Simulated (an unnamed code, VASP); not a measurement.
Two plane-wave programs on NiO2

```
Ni O
1.0
     1.37351    0.79299    6.83192
    -1.37351    0.79299    6.83192
     0.00000   -1.58599    6.83192
Ni O
1 2
Direct
  0.00000 0.00000 0.00000
  0.37879 0.37879 0.37879
  0.62121 0.62121 0.62121
```

Change from the starting cell: volume scaled by 0.94.

Alike in both runs: task single point; functional PBE; k mesh 11 × 11 × 11; occupations fermi-dirac, width 0.05 eV; collinear spin, ferromagnetic start.

|  | VASP | unnamed code |
| --- | --- | --- |
| version | VASP 6.6.1 | unnamed code |
| potentials or method | VASP PAW PBE potentials, release 64 (Ni, O) | unnamed-code PAW |
| plane-wave cutoff (eV) | 520 | 420 |
| valence electrons in the cell | 22 | 30 |

```tsv
	VASP	unnamed code	unnamed code less VASP
gap on the k mesh at the Fermi level (eV)	1.40	1.42	+0.023
least direct gap on the mesh (eV)	1.69	1.72	+0.023
pressure (GPa)	10.3	9.8	-0.51
largest component of the traceless stress (GPa)	4.08	3.88	-0.198
rms of the force components (eV/Å)	0.453	0.417	-0.0368
net moment per atom (μB)	0.00	0.00	0.000
```

Atom by atom the forces differ by 0.037 eV/Å (rms over components). With one functional, cell and mesh, what is left measures potentials, basis and numerics. The two sets of potentials don't hold the same shells in valence.

Caveats: an odd mesh through Γ misses points on the zone boundary, where band edges often lie (VASP); odd divisions of the mesh miss points on the zone boundary, where band edges often lie, so the gap on the mesh can be too wide (unnamed code); the pressure holds a Pulay correction of +0.6 GPa for the finite cutoff (unnamed code); the starting moments weren't kept (unnamed code).

Run times:

- unnamed code: 14 s of wall time on 1 thread of an Intel Xeon at 2.3 GHz, started by `dft run input.yaml --threads 1 --pin off --max-ram 3584MiB --backend cpu --events-out ev --progress --plain --runs-dir out`.

Each run was timed once on a shared host, so it is rough. A time includes anything else that the run computed. The unnamed code was a development build. These times show the scale of the cost.
